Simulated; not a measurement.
# CoCu2SnSe4: a series of runs

Aim: follow a series of runs on CoCu2SnSe4 and read the state that each reaches.

Program: an electronic-structure code. Level of theory: DFT PBE+U, scalar-relativistic, plane waves, PAW. These are calculated values, not measurements.

### 1 The starting structure

It takes space group I-42m (No. 121, tetragonal). The conventional cell has a = 5.746 Å, b = 5.746 Å, c = 11.440 Å, α = 90.00°, β = 90.00°, γ = 90.00°. Co (site symmetry -42m) is surrounded by 4 Se at 2.47 Å. Cu (site symmetry -4) is surrounded by 4 Se at 2.43 Å. Sn (site symmetry -42m) has 4 Se at 2.63 Å as nearest neighbours. Se (site symmetry m) is surrounded by 2 Cu at 2.43 Å and 1 Co at 2.47 Å and 1 Sn at 2.63 Å.

Structure file:

```cif
data_structure
_symmetry_space_group_name_H-M 'I-42m'
_symmetry_Int_Tables_number 121
_cell_length_a 5.7460
_cell_length_b 5.7460
_cell_length_c 11.4398
_cell_angle_alpha 90.000
_cell_angle_beta 90.000
_cell_angle_gamma 90.000
_cell_volume 377.70
loop_
_atom_site_label
_atom_site_type_symbol
_atom_site_symmetry_multiplicity
_atom_site_Wyckoff_symbol
_atom_site_fract_x
_atom_site_fract_y
_atom_site_fract_z
_atom_site_occupancy
Co1 Co 2 a 0.00000 0.00000 0.00000 1
Cu1 Cu 4 d 0.00000 0.50000 0.25000 1
Sn1 Sn 2 b 0.50000 0.50000 0.00000 1
Se1 Se 8 i 0.23764 0.23764 0.13431 1
```

### 2 Coarse mesh, to find the state of the open shells

Input file input.yaml:

```yaml
crystal:
  lattice:
    - [5.7459625986, 0.0, 0.0]
    - [0.0, 5.7459625986, 0.0]
    - [0.0, 0.0, 11.4398411224]
  atoms:
    - { symbol: Co, position: [0.0, 0.0, 0.0], spin: 3.0 }
    - { symbol: Cu, position: [0.0, 0.5, 0.25] }
    - { symbol: Cu, position: [0.5, 0.0, 0.25] }
    - { symbol: Sn, position: [0.0, 0.0, 0.5] }
    - { symbol: Se, position: [0.2376398736, 0.2376398736, 0.1343076446] }
    - { symbol: Se, position: [-0.2623601264, 0.2623601264, 0.3656923554] }
    - { symbol: Se, position: [0.2623601264, 0.2623601264, 0.6343076446] }
    - { symbol: Se, position: [0.2623601264, -0.2623601264, 0.3656923554] }
    - { symbol: Co, position: [0.5, 0.5, 0.5], spin: 3.0 }
    - { symbol: Cu, position: [0.5, 1.0, 0.75] }
    - { symbol: Cu, position: [1.0, 0.5, 0.75] }
    - { symbol: Sn, position: [0.5, 0.5, 1.0] }
    - { symbol: Se, position: [0.7376398736, 0.7376398736, 0.6343076446] }
    - { symbol: Se, position: [0.2376398736, 0.7623601264, 0.8656923554] }
    - { symbol: Se, position: [0.7623601264, 0.7623601264, 1.1343076446] }
    - { symbol: Se, position: [0.7623601264, 0.2376398736, 0.8656923554] }
basis:
  ecutwfc: 420
  ecutrho_ratio: 4
kpoints:
  mp_grid: { grid: [3, 3, 2] }
hamiltonian:
  xc: pbe
  hubbard: { sites: [{ species: Co, l: d, u_eff: 3.3 }] }
scf:
  occupations: { method: gaussian, width: 0.05 }
output:
  forces: true
  stress: true
  eigenvalues: true
  populations: true
  hubbard: { sites: [{ species: Co, l: d }] }
magnetization:
  spin_polarized: true
```

Run with:

```sh
$ dft run input.yaml --threads 8 --pin off --max-ram 22528MiB --backend cpu --events-out ev --progress --plain --runs-dir out
```

Standard output, shortened:

```text
Warning: RAYON_NUM_THREADS=8 ignored (pool sized by the plan → 8); use --threads N
Co: projections on atomic orbitals take those of the free atom [Ne] 3s2 3p6 3d7 4s2, of charge +0.00 (hamiltonian.pseudopotentials.projection_atoms); the dataset's partial waves leave at most 1.4e-6 of an orbital's norm unspanned inside its sphere
Cu: projections on atomic orbitals take those of the free atom [Ne] 3s2 3p6 3d10 4s1, of charge +0.00 (hamiltonian.pseudopotentials.projection_atoms); the dataset's partial waves leave at most 2.0e-6 of an orbital's norm unspanned inside its sphere
Sn: projections on atomic orbitals take those of the free atom [Kr] 4d10 5s2 5p2, of charge +0.00 (hamiltonian.pseudopotentials.projection_atoms); the dataset's partial waves leave at most 5.0e-6 of an orbital's norm unspanned inside its sphere
Se: projections on atomic orbitals take those of the free atom [Ar] 3d10 4s2 4p4, of charge +0.00 (hamiltonian.pseudopotentials.projection_atoms); the dataset's partial waves leave at most 2.3e-6 of an orbital's norm unspanned inside its sphere
[...]
Pseudopotentials: kind: paw
Pseudopotential: Co, paw, valence charge 17, recommended cutoff 420 eV (normal), Co.paw
Pseudopotential: Cu, paw, valence charge 19, recommended cutoff 420 eV (normal), Cu.paw
Pseudopotential: Sn, paw, valence charge 14, recommended cutoff 420 eV (normal), Sn.paw
Pseudopotential: Se, paw, valence charge 16, recommended cutoff 420 eV (normal), Se.paw
Functional definition: PBE
[...]
Crystal: 16 atoms, lattice volume = 377.699 Å³
[...]
WARN: an SCF from antiferromagnetic starting moments (-3.00, 0.00, 0.00, 0.00, 0.00, 0.00, 0.00, 0.00, 3.00, 0.00, 0.00, 0.00, 0.00, 0.00, 0.00, 0.00 Bohr magnetons, atom by atom) was not made, by what the run has read of turns of its moments that order reads lower: the deck asks for what [...]
        0.074538       0.000000      -0.000000
        0.000000       0.074538       0.000000
       -0.000000       0.000000       0.038661
  P = ⅓ Tr σ = 0.0626 GPa (0.626 kbar)
--- Band table (eV; the first three rows and the last of 12) ---
[...]
Occupation matrices written to <dir>
--- Löwdin populations: 16 sites ---
  site symbol       q [e]    m [muB]
     0     Co     16.1219     2.4591
     1     Cu     18.4215     0.0287
     2     Cu     18.4215     0.0287
     3     Sn     13.3734     0.0265
     4     Se     16.5235     0.0924
     5     Se     16.5235     0.0924
     6     Se     16.5235     0.0924
     7     Se     16.5235     0.0924
     8     Co     16.1219     2.4591
     9     Cu     18.4215     0.0287
    10     Cu     18.4215     0.0287
    11     Sn     13.3734     0.0265
    12     Se     16.5235     0.0924
    13     Se     16.5235     0.0924
    14     Se     16.5235     0.0924
    15     Se     16.5235     0.0924
  spilling = 0.004269 (of n_electrons = 266.000000)
--- Occupation matrices: 2 shells (run DFT+U table (all-electron-ortho-atomic); ε = 2.33e-3) ---
  Co0 d_3D: site group D2d (-42m)
  Co0 d_3D up     Tr n = 4.9594  λ = 0.989 0.991 0.991 0.994 0.995  [z2 1.00 (E 1.00) A1(1.00) | 4× xz 0.25 (T2 0.75) E(0.50)]
  Co0 d_3D dn     Tr n = 2.5138  λ = 0.174 0.188 0.188 0.976 0.989  [xy 1.00 (T2 1.00) B2(1.00) | 2× xz 0.50 (T2 1.00) E(1.00) | z2 1.00 (E 1.00) A1(1.00) | x2-y2 1.00 (E 1.00) B1(1.00)]
  Co8 d_3D: site group D2d (-42m)
  Co8 d_3D up     Tr n = 4.9594  λ = 0.989 0.991 0.991 0.994 0.995  [z2 1.00 (E 1.00) A1(1.00) | 4× xz 0.25 (T2 0.75) E(0.50)]
  Co8 d_3D dn     Tr n = 2.5138  λ = 0.174 0.188 0.188 0.976 0.989  [xy 1.00 (T2 1.00) B2(1.00) | 2× xz 0.50 (T2 1.00) E(1.00) | z2 1.00 (E 1.00) A1(1.00) | x2-y2 1.00 (E 1.00) B1(1.00)]
  Tr n, λ and their labels are of the run-group-symmetrised matrices; stabiliser: 16 of 32 elements of G0×{1,Θ} (closed), max defect 2.1e-15 at τ = 4.9e-4
```

Caution: the run may have ended on a state that is not the lowest.

It took 72 s on 8 threads of Arm Neoverse V1, shared host; peak memory 3.1 GiB.

### 3 Coarse mesh, to find the state of the open shells

Changes to input.yaml since step 2:

```diff
@@ -14,3 +14,3 @@
     - { symbol: Se, position: [0.2623601264, -0.2623601264, 0.3656923554] }
-    - { symbol: Co, position: [0.5, 0.5, 0.5], spin: 3.0 }
+    - { symbol: Co, position: [0.5, 0.5, 0.5], spin: -3.0 }
     - { symbol: Cu, position: [0.5, 1.0, 0.75] }
```

Run with:

```sh
$ dft run input.yaml --threads 8 --pin off --max-ram 22528MiB --backend cpu --events-out ev --progress --plain --runs-dir out
```

Standard output, shortened:

```text
Warning: RAYON_NUM_THREADS=8 ignored (pool sized by the plan → 8); use --threads N
Co: projections on atomic orbitals take those of the free atom [Ne] 3s2 3p6 3d7 4s2, of charge +0.00 (hamiltonian.pseudopotentials.projection_atoms); the dataset's partial waves leave at most 1.4e-6 of an orbital's norm unspanned inside its sphere
Cu: projections on atomic orbitals take those of the free atom [Ne] 3s2 3p6 3d10 4s1, of charge +0.00 (hamiltonian.pseudopotentials.projection_atoms); the dataset's partial waves leave at most 2.0e-6 of an orbital's norm unspanned inside its sphere
Sn: projections on atomic orbitals take those of the free atom [Kr] 4d10 5s2 5p2, of charge +0.00 (hamiltonian.pseudopotentials.projection_atoms); the dataset's partial waves leave at most 5.0e-6 of an orbital's norm unspanned inside its sphere
[...]
WARN: an SCF from ferromagnetic starting moments (-3.00, 0.00, 0.00, 0.00, 0.00, 0.00, 0.00, 0.00, -3.00, 0.00, 0.00, 0.00, 0.00, 0.00, 0.00, 0.00 Bohr magnetons, atom by atom) was not made, by what the run has read of turns of its moments that order reads lower: the deck asks for what [...]
     4     Se     16.5223     0.0720
     5     Se     16.5223    -0.0720
     6     Se     16.5223    -0.0720
     7     Se     16.5223    -0.0720
     8     Co     16.1297    -2.4401
     9     Cu     18.4205    -0.0000
    10     Cu     18.4205    -0.0000
    11     Sn     13.3706    -0.0016
    12     Se     16.5223    -0.0720
    13     Se     16.5223     0.0720
    14     Se     16.5223     0.0720
    15     Se     16.5223     0.0720
  spilling = 0.004282 (of n_electrons = 266.000000)
--- Occupation matrices: 2 shells (run DFT+U table (all-electron-ortho-atomic); ε = 2.00e-2, under-converged) ---
  Co0 d_3D: site group D2d (-42m)
  Co0 d_3D up     Tr n = 4.9580  λ = 0.988 0.991 0.991 0.994 0.994  [5× z2 0.20 (T2 0.60) E(0.40)]
  Co0 d_3D dn     Tr n = 2.5296  λ = 0.181 0.193 0.193 0.974 0.989  [3× xz 0.33 (T2 1.00) E(0.67) | 2× z2 0.50 (E 1.00) A1(0.50)]
  Co8 d_3D: site group D2d (-42m)
  Co8 d_3D up     Tr n = 2.5296  λ = 0.181 0.193 0.193 0.974 0.989  [3× xz 0.33 (T2 1.00) E(0.67) | 2× z2 0.50 (E 1.00) A1(0.50)]
  Co8 d_3D dn     Tr n = 4.9580  λ = 0.988 0.991 0.991 0.994 0.994  [5× z2 0.20 (T2 0.60) E(0.40)]
  Tr n, λ and their labels are of the run-group-symmetrised matrices; stabiliser: 16 of 32 elements of G0×{1,Θ} (closed), max defect 3.9e-15 at τ = 1.4e-2
```

Caution: the run may have ended on a state that is not the lowest.

It took 53 s on 8 threads of Arm Neoverse V1, shared host; peak memory 3.1 GiB.

### 4 Coarse mesh, to find the state of the open shells

Input file input.yaml:

```yaml
crystal:
  lattice:
    - [-2.8729812993, 2.8729812993, -5.7199205612]
    - [-2.8729812993, 2.8729812993, 5.7199205612]
    - [5.7459625986, 5.7459625986, 0.0]
  atoms:
    - { symbol: Co, position: [0.0, 0.0, 0.0], spin: 3.0 }
    - { symbol: Cu, position: [0.0, 0.5, 0.25] }
    - { symbol: Cu, position: [-0.5, 0.0, 0.25] }
    - { symbol: Sn, position: [-0.5, 0.5, 0.0] }
    - { symbol: Se, position: [-0.1343076446, 0.1343076446, 0.2376398736] }
    - { symbol: Se, position: [-0.1033322289, 0.6280524818, 0.0] }
    - { symbol: Se, position: [-0.6343076446, 0.6343076446, 0.2623601264] }
    - { symbol: Se, position: [-0.6280524818, 0.1033322289, 0.0] }
    - { symbol: Co, position: [0.5, 0.5, 0.5], spin: -3.0 }
    - { symbol: Cu, position: [0.5, 1.0, 0.75] }
    - { symbol: Cu, position: [0.0, 0.5, 0.75] }
    - { symbol: Sn, position: [0.0, 1.0, 0.5] }
    - { symbol: Se, position: [0.3656923554, 0.6343076446, 0.7376398736] }
    - { symbol: Se, position: [0.3966677711, 1.1280524818, 0.5] }
    - { symbol: Se, position: [-0.1343076446, 1.1343076446, 0.7623601264] }
    - { symbol: Se, position: [-0.1280524818, 0.6033322289, 0.5] }
basis:
  ecutwfc: 420
  ecutrho_ratio: 4
kpoints:
  mp_grid: { grid: [2, 2, 2] }
hamiltonian:
  xc: pbe
  hubbard: { sites: [{ species: Co, l: d, u_eff: 3.3 }] }
scf:
  occupations: { method: gaussian, width: 0.05 }
output:
  forces: true
  stress: true
  eigenvalues: true
  populations: true
  hubbard: { sites: [{ species: Co, l: d }] }
magnetization:
  spin_polarized: true
```

Run with:

```sh
$ dft run input.yaml --threads 8 --pin off --max-ram 22528MiB --backend cpu --events-out ev --progress --plain --runs-dir out
```

Standard output, shortened:

```text
Warning: RAYON_NUM_THREADS=8 ignored (pool sized by the plan → 8); use --threads N
Co: projections on atomic orbitals take those of the free atom [Ne] 3s2 3p6 3d7 4s2, of charge +0.00 (hamiltonian.pseudopotentials.projection_atoms); the dataset's partial waves leave at most 1.4e-6 of an orbital's norm unspanned inside its sphere
Cu: projections on atomic orbitals take those of the free atom [Ne] 3s2 3p6 3d10 4s1, of charge +0.00 (hamiltonian.pseudopotentials.projection_atoms); the dataset's partial waves leave at most 2.0e-6 of an orbital's norm unspanned inside its sphere
Sn: projections on atomic orbitals take those of the free atom [Kr] 4d10 5s2 5p2, of charge +0.00 (hamiltonian.pseudopotentials.projection_atoms); the dataset's partial waves leave at most 5.0e-6 of an orbital's norm unspanned inside its sphere
[...]
WARN: an SCF from ferromagnetic starting moments (-3.00, 0.00, 0.00, 0.00, 0.00, 0.00, 0.00, 0.00, -3.00, 0.00, 0.00, 0.00, 0.00, 0.00, 0.00, 0.00 Bohr magnetons, atom by atom) was not made, by what the run has read of turns of its moments that order reads lower: the deck asks for what [...]
    11     Sn     13.3731     0.0128
    12     Se     16.5226    -0.0910
    13     Se     16.5278    -0.0620
    14     Se     16.5226     0.0910
    15     Se     16.5278    -0.0620
  spilling = 0.004250 (of n_electrons = 266.000000)
--- Occupation matrices: 2 shells (run DFT+U table (all-electron-ortho-atomic); ε = 2.59e-3) ---
  Co0 d_3D: site group D2d (-42m); on the run's cell C2v (mm2)
  Co0 d_3D up     Tr n = 4.9582  λ = 0.988 0.990 0.992 0.994 0.995  [5× z2 0.20 (T2 0.60) E(0.40)/A1(0.40)]
  Co0 d_3D dn     Tr n = 2.5224  λ = 0.184 0.187 0.188 0.976 0.988  [xy 1.00 (T2 1.00) B2(1.00)/A1(1.00) | 2× xz 0.50 (T2 1.00) E(1.00)/B1(0.50) | z2 1.00 (E 1.00) A1(1.00)/A1(1.00) | x2-y2 1.00 (E 1.00) B1(1.00)/A2(1.00)]
  Co8 d_3D: site group D2d (-42m); on the run's cell C2v (mm2)
  Co8 d_3D up     Tr n = 2.5224  λ = 0.184 0.187 0.188 0.976 0.988  [xy 1.00 (T2 1.00) B2(1.00)/A1(1.00) | 2× xz 0.50 (T2 1.00) E(1.00)/B1(0.50) | z2 1.00 (E 1.00) A1(1.00)/A1(1.00) | x2-y2 1.00 (E 1.00) B1(1.00)/A2(1.00)]
  Co8 d_3D dn     Tr n = 4.9582  λ = 0.988 0.990 0.992 0.994 0.995  [5× z2 0.20 (T2 0.60) E(0.40)/A1(0.40)]
  Tr n, λ and their labels are of the run-group-symmetrised matrices; stabiliser: 8 of 16 elements of G0×{1,Θ} (closed), max defect 4.2e-15 at τ = 5.5e-4
```

Caution: the run may have ended on a state that is not the lowest.

It took 48 s on 8 threads of Arm Neoverse V1, shared host; peak memory 3.3 GiB.

### 5 Coarse mesh, to find the state of the open shells

Input file input.yaml:

```yaml
crystal:
  lattice:
    - [2.8729812993, 2.8729812993, -5.7199205612]
    - [2.8729812993, -2.8729812993, -5.7199205612]
    - [-11.4919251972, 0.0, 0.0]
  atoms:
    - { symbol: Co, position: [0.0, 0.0, 0.0], spin: 3.0 }
    - { symbol: Cu, position: [0.25, -0.75, -0.125] }
    - { symbol: Cu, position: [-0.25, -0.25, -0.375] }
    - { symbol: Sn, position: [-0.5, -0.5, -0.25] }
    - { symbol: Se, position: [0.1033322289, -0.3719475182, -0.1859737591] }
    - { symbol: Se, position: [-0.1033322289, -0.6280524818, -0.0516661145] }
    - { symbol: Se, position: [-0.3719475182, -0.8966677711, -0.4483338855] }
    - { symbol: Se, position: [-0.6280524818, -0.1033322289, -0.3140262409] }
    - { symbol: Co, position: [0.0, 0.0, 0.5], spin: 3.0 }
    - { symbol: Cu, position: [0.25, -0.75, 0.375] }
    - { symbol: Cu, position: [-0.25, -0.25, 0.125] }
    - { symbol: Sn, position: [-0.5, -0.5, 0.25] }
    - { symbol: Se, position: [0.1033322289, -0.3719475182, 0.3140262409] }
    - { symbol: Se, position: [-0.1033322289, -0.6280524818, 0.4483338855] }
    - { symbol: Se, position: [-0.3719475182, -0.8966677711, 0.0516661145] }
    - { symbol: Se, position: [-0.6280524818, -0.1033322289, 0.1859737591] }
basis:
  ecutwfc: 420
  ecutrho_ratio: 4
kpoints:
  mp_grid: { grid: [3, 3, 2] }
hamiltonian:
  xc: pbe
  hubbard: { sites: [{ species: Co, l: d, u_eff: 3.3 }] }
scf:
  occupations: { method: gaussian, width: 0.05 }
output:
  forces: true
  stress: true
  eigenvalues: true
  populations: true
  hubbard: { sites: [{ species: Co, l: d }] }
magnetization:
  spin_polarized: true
```

Run with:

```sh
$ dft run input.yaml --threads 8 --pin off --max-ram 22528MiB --backend cpu --events-out ev --progress --plain --runs-dir out
```

Standard output, shortened:

```text
Warning: RAYON_NUM_THREADS=8 ignored (pool sized by the plan → 8); use --threads N
Co: projections on atomic orbitals take those of the free atom [Ne] 3s2 3p6 3d7 4s2, of charge +0.00 (hamiltonian.pseudopotentials.projection_atoms); the dataset's partial waves leave at most 1.4e-6 of an orbital's norm unspanned inside its sphere
Cu: projections on atomic orbitals take those of the free atom [Ne] 3s2 3p6 3d10 4s1, of charge +0.00 (hamiltonian.pseudopotentials.projection_atoms); the dataset's partial waves leave at most 2.0e-6 of an orbital's norm unspanned inside its sphere
Sn: projections on atomic orbitals take those of the free atom [Kr] 4d10 5s2 5p2, of charge +0.00 (hamiltonian.pseudopotentials.projection_atoms); the dataset's partial waves leave at most 5.0e-6 of an orbital's norm unspanned inside its sphere
[...]
WARN: an SCF from antiferromagnetic starting moments (-3.00, 0.00, 0.00, 0.00, 0.00, 0.00, 0.00, 0.00, 3.00, 0.00, 0.00, 0.00, 0.00, 0.00, 0.00, 0.00 Bohr magnetons, atom by atom) was not made, by what the run has read of turns of its moments that order reads lower: the deck asks for what [...]
    10     Cu     18.4216     0.0293
    11     Sn     13.3740     0.0260
    12     Se     16.5231     0.0924
    13     Se     16.5232     0.0928
    14     Se     16.5232     0.0928
    15     Se     16.5231     0.0924
  spilling = 0.004272 (of n_electrons = 266.000000)
--- Occupation matrices: 2 shells (run DFT+U table (all-electron-ortho-atomic); ε = 9.47e-3) ---
  Co0 d_3D: site group D2d (-42m); on the run's cell C2 (2)
  Co0 d_3D up     Tr n = 4.9593  λ = 0.989 0.991 0.991 0.994 0.995  [5× z2 0.20 (T2 0.60) E(0.40)/A(0.60)]
  Co0 d_3D dn     Tr n = 2.5150  λ = 0.176 0.186 0.189 0.976 0.989  [xy 0.97 (T2 1.00) B2(0.97)/B(1.00) | 2× xz 0.50 (T2 1.00) E(0.99)/A(0.50) | z2 1.00 (E 1.00) A1(1.00)/A(1.00) | x2-y2 1.00 (E 1.00) B1(1.00)/A(1.00)]
  Co8 d_3D: site group D2d (-42m); on the run's cell C2 (2)
  Co8 d_3D up     Tr n = 4.9593  λ = 0.989 0.991 0.991 0.994 0.995  [5× z2 0.20 (T2 0.60) E(0.40)/A(0.60)]
  Co8 d_3D dn     Tr n = 2.5150  λ = 0.176 0.186 0.189 0.976 0.989  [xy 0.97 (T2 1.00) B2(0.97)/B(1.00) | 2× xz 0.50 (T2 1.00) E(0.99)/A(0.50) | z2 1.00 (E 1.00) A1(1.00)/A(1.00) | x2-y2 1.00 (E 1.00) B1(1.00)/A(1.00)]
  Tr n, λ and their labels are of the run-group-symmetrised matrices; stabiliser: 4 of 8 elements of G0×{1,Θ} (closed), max defect 4.1e-15 at τ = 2.0e-3
```

Caution: the run may have ended on a state that is not the lowest.

Wall time 2.1 min (8 threads of Arm Neoverse V1, shared host); peak memory 4.2 GiB.

### 6 Results

| step | level | volume (Å³/atom) | pressure (GPa) | gap on the mesh (eV) | largest spin moment (μB) | time |
| --- | --- | --- | --- | --- | --- | --- |
| 2 | PBE+U, scalar-relativistic | 23.606 | 0.1 | metal | 2.40 | 72 s |
| 3 | PBE+U, scalar-relativistic | 23.606 | -0.1 | 0.08 | 2.38 | 53 s |
| 4 | PBE+U, scalar-relativistic | 23.606 | 0.2 | metal | 2.39 | 48 s |
| 5 | PBE+U, scalar-relativistic | 23.606 | 0.1 | metal | 2.40 | 2.1 min |

Each row holds for the state that its run reached, which need not be the ground state, so the rows aren't joined into a trend here.
